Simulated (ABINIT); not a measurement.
Set up this calculation in ABINIT 10.8.3 (patched build), as the native input.

```yaml
Task: band structure
Functional: LDA
Potentials_or_basis: JTH PAW LDA v2.0
Cutoff: 517 eV
k_mesh: 7 × 7 × 4
Occupations: fermi-dirac, width 0.05 eV
Spin: no spin polarisation
Fine-grid_cutoff: 1034.03 eV
```

Crystal: MgTe.

```
Te Mg
1.0
     4.21429    0.00000    0.00000
    -2.10715    3.64969    0.00000
     0.00000    0.00000    6.86211
Te Mg
2 2
Cartesian
  2.1071 1.2166 5.1466
  0.0000 2.4331 1.7155
  0.0000 0.0000 0.0000
  0.0000 0.0000 3.4311
```

The cell comes from a database or a generator and needn't be the stable form of this composition.

One way to write it, as run:

run.abi

```
# Datasets: ground state, then fixed potential
ndtset 2

# Pseudopotentials
pp_dirpath "./"
pseudos "Te.LDA_PW-JTH.xml, Mg.LDA_PW-JTH.xml"

# Structure
acell 3*1.0 Angstrom
rprim
     4.2142942202     0.0000000000     0.0000000000
    -2.1071471101     3.6496858537     0.0000000000
     0.0000000000     0.0000000000     6.8621117800
ntypat 2
znucl 52 12
natom 4
typat 1 1 2 2
xred
     0.6666666667     0.3333333333     0.7500000000
     0.3333333333     0.6666666667     0.2500000000
     0.0000000000     0.0000000000     0.0000000000
     0.0000000000     0.0000000000     0.5000000000

# Plane-wave basis
ecut 19.0
pawecutdg 38.0

# Exchange and correlation
ixc 7

# Bands and occupations
occopt 3
tsmear 0.05 eV

# SCF cycle
nstep 100

# Output
iomode 3
prtwf 0
prteig 0
prtebands 0
enunit 1
prtden1 1

# Dataset 1
kptopt1 1
ngkpt1 7 7 4
nshiftk1 1
shiftk1 0.0 0.0 0.0
nband1 20
tolvrs1 1.0e-9

# Dataset 2: bands along G-M-K-G-A-L-H-A
iscf2 -2
getden2 1
nband2 26
nbdbuf2 4
tolwfr2 1.0e-11
kptopt2 -7
ndivsm2 6
prteig2 1
kptbounds2
     0.0000000000     0.0000000000     0.0000000000
     0.5000000000     0.0000000000     0.0000000000
     0.3333333333     0.3333333333     0.0000000000
     0.0000000000     0.0000000000     0.0000000000
     0.0000000000     0.0000000000     0.5000000000
     0.5000000000     0.0000000000     0.5000000000
     0.3333333333     0.3333333333     0.5000000000
     0.0000000000     0.0000000000     0.5000000000
```

Potentials or basis: JTH PAW LDA v2.0.

Run with:

```sh
$ abinit run.abi > log 2>&1
```

It gave:

```json
{"Pressure": "-2.7 GPa", "Band gap on the k mesh": "0.97 eV, indirect (least direct gap 1.69 eV)", "Band gap along the path": "0.74 eV, indirect (least direct gap 1.69 eV)", "Valence electrons inside the program's atomic spheres": "Te 3.24; Mg 8.18"}
```

Caveat: spin-orbit coupling is left out, which moves the levels of the heavy elements; the mesh misses the band edges, which the band path finds closer together.

Run time: 120 s on 1 thread of Arm Neoverse V2, on a shared host, peak memory 0.17 GiB.
